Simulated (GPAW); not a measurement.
# Si2Ni (Fm-3m) in GPAW: further runs, part 2 of 2

GPAW 26.7.0. The steps go on from the part before.

## Step 5: Single point, LDA, collinear spin, ferromagnetic start

The input, run.py:

```python
from ase.dft.bandgap import bandgap
from ase.io import read, write
from ase.units import GPa
from gpaw import GPAW, PW

atoms = read('POSCAR')
atoms.set_initial_magnetic_moments([1.0, 0.0, 0.0])

calc = GPAW(mode=PW(600),
            xc='LDA',
            kpts={'size': (9, 9, 9), 'gamma': True},
            occupations={'name': 'methfessel-paxton', 'order': 0, 'width': 0.05},
            nbands=24,
            convergence={'density': 1e-05, 'energy': 1e-05},
            maxiter=150,
            txt='gpaw.txt')
atoms.calc = calc
energy = atoms.get_potential_energy()
forces = atoms.get_forces()
stress = atoms.get_stress()
calc.write('gs.gpw')
write('result.traj', atoms)
print(f'Energy: {energy:.6f} eV')
print('Forces (eV/A):')
print(forces.round(4))
print('Stress (GPa):', (stress / GPa).round(3))
print('Moments:', calc.get_magnetic_moments().round(3))
print('Fermi level:', round(calc.get_fermi_level(), 4), 'eV')
print(f'Gap: {bandgap(calc)[0]:.4f} eV, direct: {bandgap(calc, direct=True)[0]:.4f} eV')
```

The input, POSCAR:

```
Si2Ni
1.0
    0.0000000000      2.7030000000      2.7030000000
    2.7030000000      0.0000000000      2.7030000000
    2.7030000000      2.7030000000      0.0000000000
Ni Si
1 2
Direct
    0.0000000000      0.0000000000      0.0000000000
    0.7500000000      0.7500000000      0.7500000000
    0.2500000000      0.2500000000      0.2500000000
```

Potentials or basis: the program's PAW data sets (release 1.2.1) made for this functional, pw.

Command:

```bash
> OMP_NUM_THREADS=1 python run.py
```

gpaw.txt:

```text
__  _  _
 | _ |_)|_||  |
 |__||  | ||/\| - 26.7.0

Input parameters:
  mode=PW(ecut=600.0),
  convergence={'density': 1e-05, 'energy': 1e-05},
  kpts=MonkhorstPack(size=(9, 9, 9), gamma=True),
  maxiter=150,
  nbands=24,
  occupations=Occupations(name='methfessel-paxton', order=0, width=0.05),
  xc=XC(name='LDA')

Diagonalizing LCAO Hamiltonian
Converting LCAO to pw mode

                    Si

           Si

       Ni

Atoms  # Å, Bohr magnetons
|   | symbol |        x |        y |        z |    initial magnetic moments |
|---|--------|----------|----------|----------|-----------------------------|
| 0 |     Ni | 0.000000 | 0.000000 | 0.000000 | ( 0.0000,  0.0000,  1.0000) |
| 1 |     Si | 4.054500 | 4.054500 | 4.054500 | ( 0.0000,  0.0000,  0.0000) |
[... 228 lines left out ...]

Local magnetic moments
|        x |        y |         z |
|----------|----------|-----------|
| 0.000000 | 0.000000 | -0.000002 |  # Ni   0
| 0.000000 | 0.000000 |  0.000000 |  # Si   1
| 0.000000 | 0.000000 |  0.000000 |  # Si   2

Fermi level: 9.494
Eigenvalues  # (at kpt = [0.000, 0.000, 0.000])
| band index |      eig [eV] | occ [0-1] |      eig [eV] | occ [0-1] |
|------------|---------------|-----------|---------------|-----------|
|          0 |       -55.237 |     1.000 |       -55.237 |     1.000 |
|        ... |               |           |               |           |
|          2 |       -55.237 |     1.000 |       -55.237 |     1.000 |
|          3 |        -4.419 |     1.000 |        -4.419 |     1.000 |
|          4 |         4.193 |     1.000 |         4.193 |     1.000 |
|          5 |         4.193 |     1.000 |         4.193 |     1.000 |
|          6 |         4.193 |     1.000 |         4.193 |     1.000 |
|          7 |         5.887 |     1.000 |         5.887 |     1.000 |
[... 8 lines left out ...]
|         16 |        14.109 |     0.000 |        14.109 |     0.000 |
|         17 |        14.109 |     0.000 |        14.109 |     0.000 |
|        ... |               |           |               |           |
|         23 |        30.272 |     0.000 |        30.272 |     0.000 |

No gap
No difference between direct/indirect transitions

Forces  # eV/Ang
|       x |        y |        z |
|---------|----------|----------|
| 0.00000 | -0.00000 | -0.00000 |  # Ni   0
| 0.00000 | -0.00000 |  0.00000 |  # Si   1
| 0.00000 |  0.00000 | -0.00000 |  # Si   2

Stress tensor  # eV/Ang^3
|         x |        y |         z |
|-----------|----------|-----------|
|  0.020580 | 0.000000 | -0.000000 |
|  0.000000 | 0.020580 |  0.000000 |
| -0.000000 | 0.000000 |  0.020580 |

# Writing to gs.gpw (mode='')
```

stdout:

```text
Energy: -21.706808 eV
Forces (eV/A):
[[ 0. -0. -0.]
 [ 0. -0.  0.]
 [ 0.  0. -0.]]
Stress (GPa): [ 3.297  3.297  3.297  0.    -0.     0.   ]
Moments: [-0.  0.  0.]
Fermi level: 9.4941 eV
Gap: 0.0000 eV, direct: 0.0000 eV
```

Wall time 62 s (1 thread of Arm Neoverse V1, shared host); peak memory 0.2 GiB.

Results:

- Free energy: -21.7072 eV
- Pressure: -3.3 GPa
- Band gap on the k mesh: none (metal or under the smearing width)
- Net moment: 0.00 μB per cell

Caveat: the stock nickel data set gives pressures a few GPa off other programs.

## Step 6: Single point, RPBE, collinear spin, ferromagnetic start

Changes to run.py since step 5:

```diff
@@ -9,5 +9,5 @@
 calc = GPAW(mode=PW(600),
-            xc='LDA',
+            xc='RPBE',
             kpts={'size': (9, 9, 9), 'gamma': True},
-            occupations={'name': 'methfessel-paxton', 'order': 0, 'width': 0.05},
+            occupations={'name': 'methfessel-paxton', 'order': 0, 'width': 0.02},
             nbands=24,
```

POSCAR is that of step 5.

Potentials or basis: the program's PAW data sets (release 1.2.1) made for this functional, pw.

Command:

```bash
> OMP_NUM_THREADS=1 python run.py
```

gpaw.txt:

```text
__  _  _
 | _ |_)|_||  |
 |__||  | ||/\| - 26.7.0

Input parameters:
  mode=PW(ecut=600.0),
  convergence={'density': 1e-05, 'energy': 1e-05},
  kpts=MonkhorstPack(size=(9, 9, 9), gamma=True),
  maxiter=150,
  nbands=24,
  occupations=Occupations(name='methfessel-paxton', order=0, width=0.02),
  xc=XC(name='RPBE')

Diagonalizing LCAO Hamiltonian
Converting LCAO to pw mode

                    Si

           Si

       Ni

Atoms  # Å, Bohr magnetons
|   | symbol |        x |        y |        z |    initial magnetic moments |
|---|--------|----------|----------|----------|-----------------------------|
| 0 |     Ni | 0.000000 | 0.000000 | 0.000000 | ( 0.0000,  0.0000,  1.0000) |
| 1 |     Si | 4.054500 | 4.054500 | 4.054500 | ( 0.0000,  0.0000,  0.0000) |
| 2 |     Si | 1.351500 | 1.351500 | 1.351500 | ( 0.0000,  0.0000,  0.0000) |

Unit cell  # Å
| periodic |        x |        y |        z |  lengths |    angles |
|----------|----------|----------|----------|----------|-----------|
|      yes | 0.000000 | 2.703000 | 2.703000 | 3.822619 | 60.000000 |
|      yes | 2.703000 | 0.000000 | 2.703000 | 3.822619 | 60.000000 |
|      yes | 2.703000 | 2.703000 | 0.000000 | 3.822619 | 60.000000 |

Number of symmetries: 48
Symmetry operations  # r_c * U_cc + t_c -> r_c
|    | kind |            matrix            |
|----|------|------------------------------|
|  0 |  σ   |  1, 0, 0,  1, 0,-1,  1,-1, 0 |
|  1 |  C2  |  1, 0, 0,  1,-1, 0,  1, 0,-1 |
[... 192 lines left out ...]
|iter:  11| |  -17.879201c| -7.69c| -4.72 |  -0.0000|
|iter:  12| |  -17.879201c| -8.08c| -5.13c|  -0.0000|

Converged in 12 steps
Energy contributions relative to reference atoms: (reference = -57152.993029)

Energy contributions:
  Kinetic:          16.328827
  Coulomb:         -11.050820
  Zero:              0.050137
  External:          0.000000
  Xc:              -23.207204
  Entropy:          -0.000281
  Spinorbit:         0.000000
  ----------------------------
  Free energy:     -17.879341
  Extrapolated:    -17.879201

dipole moment: (-11.161671, -11.161671, -11.161671)  # |e|*Ang

Total magnetic moment: (0.000000, 0.000000, -0.000021)

Local magnetic moments
|        x |        y |         z |
|----------|----------|-----------|
| 0.000000 | 0.000000 | -0.000005 |  # Ni   0
| 0.000000 | 0.000000 | -0.000002 |  # Si   1
| 0.000000 | 0.000000 | -0.000002 |  # Si   2

Fermi level: 9.876
Eigenvalues  # (at kpt = [0.000, 0.000, 0.000])
| band index |      eig [eV] | occ [0-1] |      eig [eV] | occ [0-1] |
|------------|---------------|-----------|---------------|-----------|
|          0 |       -55.307 |     1.000 |       -55.307 |     1.000 |
|        ... |               |           |               |           |
|          2 |       -55.307 |     1.000 |       -55.307 |     1.000 |
|          3 |        -4.096 |     1.000 |        -4.096 |     1.000 |
|          4 |         4.594 |     1.000 |         4.594 |     1.000 |
|          5 |         4.594 |     1.000 |         4.594 |     1.000 |
|          6 |         4.594 |     1.000 |         4.594 |     1.000 |
|          7 |         6.283 |     1.000 |         6.283 |     1.000 |
[... 8 lines left out ...]
|         16 |        14.524 |     0.000 |        14.524 |     0.000 |
|         17 |        14.524 |     0.000 |        14.524 |     0.000 |
|        ... |               |           |               |           |
|         23 |        30.825 |     0.000 |        30.825 |     0.000 |

No gap
No difference between direct/indirect transitions

Forces  # eV/Ang
|        x |        y |        z |
|----------|----------|----------|
| -0.00000 |  0.00000 |  0.00000 |  # Ni   0
|  0.00000 |  0.00000 |  0.00000 |  # Si   1
|  0.00000 | -0.00000 | -0.00000 |  # Si   2

Stress tensor  # eV/Ang^3
|         x |         y |         z |
|-----------|-----------|-----------|
| -0.051770 |  0.000000 | -0.000000 |
|  0.000000 | -0.051770 |  0.000000 |
| -0.000000 |  0.000000 | -0.051770 |

# Writing to gs.gpw (mode='')
```

stdout:

```text
Energy: -17.879201 eV
Forces (eV/A):
[[-0.  0.  0.]
 [ 0.  0.  0.]
 [ 0. -0. -0.]]
Stress (GPa): [-8.294 -8.294 -8.294  0.    -0.     0.   ]
Moments: [-0. -0. -0.]
Fermi level: 9.8759 eV
Gap: 0.0000 eV, direct: 0.0000 eV
```

Wall time 64 s (1 thread of Arm Neoverse V1, shared host); peak memory 0.2 GiB.

Results:

- Free energy: -17.8793 eV
- Pressure: 8.3 GPa
- Band gap on the k mesh: none (metal or under the smearing width)
- Net moment: 0.00 μB per cell

Caveat: the stock nickel data set gives pressures a few GPa off other programs.

## Step 7: The runs side by side

| task | level | potentials or basis | cell | smearing | eigensolver | optimizer | fmax | max steps | target pressure | gap on the mesh (eV) | pressure (GPa) | moment (μB) |
| --- | --- | --- | --- | --- | --- | --- | --- | --- | --- | --- | --- | --- |
| relaxation of cell and atoms | BLYP+D4 | PAW data sets generated in the run's folder for this functional, pw | relaxed to 1 GPa | fermi-dirac 0.05 eV | davidson | BFGS | 0.02 eV/Å | 100 | 1 GPa | none | 0.8 | 0.00 |
| single point | PBE | GPAW PAW data sets (gpaw-data 1.2.1), pw | as given | gaussian 0.029 eV | - | - | - | - | - | none | 5.3 | 0.00 |
| single point | PBE | GPAW PAW data sets (gpaw-data 1.2.1), pw | as given | gaussian 0.03 eV | - | - | - | - | - | none | 5.3 | 0.00 |
| single point | LDA | the program's PAW data sets (release 1.2.1) made for this functional, pw | as given | gaussian 0.05 eV | - | - | - | - | - | none | -3.3 | 0.00 |
| single point | RPBE | the program's PAW data sets (release 1.2.1) made for this functional, pw | as given | gaussian 0.02 eV | - | - | - | - | - | none | 8.3 | 0.00 |

Alike in all rows: spin collinear, ferromagnetic start; k mesh 9 × 9 × 9; cutoff (eV) 600.

Caveats: the stock nickel data set gives pressures a few GPa off other programs; each step starts from the last one's moments, so a moment once lost doesn't come back (some runs); the real-space grid changes only in steps as the cell moves (some runs); pairwise dispersion overbinds metals, which lowers pressure and volume (some runs).

Absolute energies hang on the potentials; compare differences alone.
